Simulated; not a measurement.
ZrHg₃, DFT, PBE, all-electron LAPW, scalar-relativistic, run on 1 thread of Arm Neoverse V2 on a shared host.

The geometry is COD entry 1522700, unchecked; take it as a test cell.

Command: `dft run input.yaml --threads 1 --pin off --max-ram 3072MiB --backend cpu --events-out ev --progress --plain --runs-dir out`

```yaml
crystal:
  lattice:
    - [4.3652, 0.0, 0.0]
    - [0.0, 4.3652, 0.0]
    - [0.0, 0.0, 4.3652]
  atoms:
    - { symbol: Zr, position: [0.0, 0.0, 0.0] }
    - { symbol: Hg, position: [0.0, 0.5, 0.5] }
    - { symbol: Hg, position: [0.5, 0.0, 0.5] }
    - { symbol: Hg, position: [0.5, 0.5, 0.0] }
kpoints:
  mp_grid: { grid: [8, 8, 8] }
  band_path:
    path:
      - [0.0, 0.0, 0.0]
      - [0.0, 0.5, 0.0]
      - [0.5, 0.5, 0.0]
      - [0.0, 0.0, 0.0]
      - [0.5, 0.5, 0.5]
      - [0.0, 0.5, 0.0]
      - [0.5, 0.5, 0.5]
      - [0.5, 0.5, 0.0]
    npoints: 14
scf:
  occupations: { method: fermi_dirac, width: 0.05 }
hamiltonian:
  xc: pbe
  pseudopotentials: { kind: all_electron, lapw: { basis_error: 0.0005 } }
output:
  forces: true
  stress: true
  eigenvalues: true
  fatbands: true
  populations: true
  dos: { projected: true, de: 0.2, e_range: [-14, 8] }
```

**Question.** How large is the problem that the program sets up?

**Answer.** 35 irreducible k-points, 619 plane waves at Γ, 78 bands.

**Question.** About how long does it take?

**Answer.** 3.3 min of wall time for 11 SCF iterations. Times on shared machines scatter by tens of per cent.

**Question.** And the same cell and mesh by PAW with the default files, asked for forces, stress, eigenvalues, efg, populations, bader, dos, write_density, write_potential, elf and the same band path, on the same hardware?

**Answer.** 29 s.
